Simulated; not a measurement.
## CdPS$_{3}$: reading a single point

```yaml
crystal:
  lattice:
    - [3.10220, 5.37317, 0.00000]
    - [-3.10220, 5.37317, 0.00000]
    - [-3.10220, 1.79105, 6.47622]
  atoms:
    - { symbol: Cd, position: [0.32910, 0.34180, 0.98730] }
    - { symbol: Cd, position: [0.67128, 0.65744, 0.01394] }
    - { symbol: P, position: [0.05670, 0.88660, 0.17000] }
    - { symbol: P, position: [0.94240, 0.11520, 0.82710] }
    - { symbol: S, position: [0.76510, 0.13620, 0.26030] }
    - { symbol: S, position: [0.09870, 0.50480, 0.26030] }
    - { symbol: S, position: [0.39650, 0.83840, 0.26030] }
    - { symbol: S, position: [0.23030, 0.86480, 0.74130] }
    - { symbol: S, position: [0.90490, 0.48900, 0.74130] }
    - { symbol: S, position: [0.60610, 0.16360, 0.74130] }
```

Method: PBE, no spin polarisation; PAW, plane waves to 420 eV, 6×6×6 Γ-centred mesh, fermi-dirac occupations (width 0.0723 eV), atoms fixed.

- Formation energy: -0.40 eV an atom against the elements' usual phases (free molecules for gases, crystals otherwise, with no correction for O₂ or N₂), so it is bound against them; other compounds may still compete. Relaxing would lower it.
- Band edges: Within 0.7 eV of the edges, the states project mainly on S p (92 %) below the gap and on Cd s (35 %), S p (25 %) and S s (14 %) above it.
- Charges: Bader charges in e: Cd +0.90, P +1.05 to +1.25, S -0.71 to -0.65. In the mean P gives up most and S takes most.
- Electronic structure: The gap is 1.88 eV, indirect (the least direct gap found is 2.31 eV).
- Stress: The pressure is 3.3 GPa (compression positive), so with the atoms held at these fractions the cell would first expand.
- Forces: The largest is on S10 (and as large on other atoms): 0.50 eV/Å, components (-0.18, -0.39, -0.25). It makes 165° with the line to a nearest neighbour, P4 at 2.02 Å, pointing away from it.

Origin: a database entry at a rescaled volume.

Cost: the run behind this (10 atoms in its input) took 3.1 min of wall time on one thread (processor not recorded). The program was a development build.
